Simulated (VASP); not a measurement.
Runs of VASP 6.6.1 on YS. All rows change the cell; the cell of one of them follows. It takes space group Fm-3m (No. 225, cubic). Conventional cell: a = 5.432 Å, b = 5.432 Å, c = 5.432 Å, α = 90.00°, β = 90.00°, γ = 90.00°. Around Y (site symmetry m-3m) lie 6 S at 2.72 Å. S (site symmetry m-3m) has 6 Y at 2.72 Å as nearest neighbours. 

| task | cell | cutoff (eV) | gap on the mesh (eV) | pressure (GPa) | relaxed volume (Å³/atom) |
| --- | --- | --- | --- | --- | --- |
| relaxation of cell and atoms | relaxed from: cell and atoms relaxed from 0.97 times the given volume, LAPW in place of PAW files | 600 | none | 0.0 | (a) |
| single point | cell and atoms relaxed from 0.97 times the given volume, LAPW in place of PAW files | 520 | none | -0.1 | - |
| relaxation of cell and atoms | relaxed from: cell and atoms relaxed from 0.97 times the given volume | 600 | none | 0.0 | 21.13 |
| single point | cell and atoms relaxed from 0.97 times the given volume | 520 | none | -0.1 | - |

Alike in all rows: level PBE; potentials or basis VASP PAW PBE potentials, release 64 (Y_sv, S); no spin polarisation; k mesh 8 × 8 × 8; smearing fermi-dirac 0.02 eV.

**Question.** Fill in the values left out.

**Answer.** (a) 21.14.

A k mesh can miss the band edges, and the runs leave out spin-orbit coupling on Y.

A gap of «none» marks a metal or a gap under the smearing width.

Wall-clock times with 2 atoms in the input: PBE single point (2 runs), 14 to 15 s each; PBE cell relaxation (2 runs), 24 to 81 s each. They ran on one MPI rank of Intel Xeon 6975P-C (Granite Rapids). Launch command: `mpirun -np 1 vasp_std > vasp.out`. The times give a sense of scale, and aren't a controlled comparison. The hosts were shared with other jobs.
